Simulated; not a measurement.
# BW under changes of volume

One of the cells (10.376 Å³/atom); the others are scaled copies at fixed shape and fractional positions:

```xyz
4
Lattice="1.5809 -4.2411 0.0000 1.5809 4.2411 0.0000 0.0000 0.0000 3.0951" Properties=species:S:1:pos:R:3 pbc="T T T"
W     1.5809    3.0145    0.7738
W     1.5809   -3.0145    2.3213
B     1.5809    0.5176    0.7738
B     1.5809   -0.5176    2.3213
```

The cell comes from a database or a generator and needn't be the stable form of this composition.

* Program: an electronic-structure code
* Functional: PBEsol
* Potentials or basis: built-in PAW
* Cutoff: 420 eV (not typed: the program's choice for these potentials)
* k mesh: 9 × 9 × 9
* Occupations: fermi-dirac, width 0.05 eV
* Spin: no spin polarisation

```tsv
volume (Å³/atom)	energy over the lowest point (meV/atom)	pressure (GPa)	largest force (eV/Å)
9.754	30.05	20.5	0.210
9.961	9.51	11.5	0.140
10.169	0.00	3.4	0.075
10.376	0.42	-3.9	0.037
10.584	9.79	-10.4	0.043
10.791	27.23	-16.3	0.097
10.999	?	?	?
```

Task: What does the run at 10.999 Å³/atom give?

Result: Energy over the lowest point 51.94 meV/atom; pressure -21.7 GPa; largest force 0.147 eV/Å.

Worked out: A Birch-Murnaghan fit of order 3 (a polynomial in V^(-2/3)) to the other rows has its minimum at 10.26 Å³/atom with B0 = V·E''(V) = 362 GPa and B' = 4.2 at fixed shape and positions, which overstates the stiffness. It gives 52.01 meV/atom at 10.999 Å³/atom, against the run's 51.94, and -dE/dV = -21.7 GPa, against -21.7.

Energies are extrapolated to zero smearing.

Caveats: the PAW data sets come from PBE, with cores solved anew for the run's functional, which leaves a small shift of forces and pressure.

Timing: 7 timed runs behind this (PBEsol single point; inputs of 4 atoms) needed 4.9 to 7.4 s of wall time each (median 5.4 s), on one thread of Intel Xeon at 2.3 GHz. Launch command: `dft run input.yaml --threads 1 --pin off --max-ram 3584MiB --backend cpu --events-out ev --progress --plain --runs-dir out`. The hosts were shared with other jobs. The program was a development build.
